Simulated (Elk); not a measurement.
**CaSe under changes of volume**

One of the cells (25.829 Å³/atom); the others are scaled copies at fixed shape and fractional positions:

```xyz
2
Lattice="0.0000 2.9560 2.9560 2.9560 0.0000 2.9560 2.9560 2.9560 0.0000" Properties=species:S:1:pos:R:3 pbc="T T T"
Se    2.9560    2.9560    2.9560
Ca    0.0000    0.0000    0.0000
```

* Program: Elk 11.2.3 (patched build)
* Functional: PBEsol
* Potentials or basis: APW+lo converged
* rgkmax: 10
* k mesh: 8 × 8 × 8
* Occupations: fermi-dirac, width 0.05 eV
* Spin: no spin polarisation

```csv
volume (Å³/atom),energy over the lowest point (meV/atom),gap on the mesh (eV)
24.280,6.62,1.77
24.796,1.42,1.83
25.313,0.00,1.88
25.829,1.97,1.93
26.346,?,?
26.863,14.81,2.02
27.379,25.10,2.06
```

What does the run at 26.346 Å³/atom give?

Energy over the lowest point 7.02 meV/atom; gap on the mesh 1.98 eV.

Worked out: A Birch-Murnaghan fit of order 3 (a polynomial in V^(-2/3)) to the other rows has its minimum at 25.26 Å³/atom with B0 = V·E''(V) = 52 GPa and B' = 4.1. It gives 7.01 meV/atom at 26.346 Å³/atom, against the run's 7.02. A straight line through the other rows of the gap, of slope 2.4 eV per unit of ln V, gives 1.97 eV, against the run's 1.98.

Energies are extrapolated to zero smearing.

A mesh can miss the band edges. Spin-orbit coupling on Se is left out.

Run times: 7 timed runs behind this (PBEsol equation of state; inputs of 2 atoms) needed 37 to 45 s of wall time each (median 40 s), on 2 threads of Arm Neoverse V2. Launch command: `OMP_NUM_THREADS=2 elk`. The hosts were shared with other jobs.
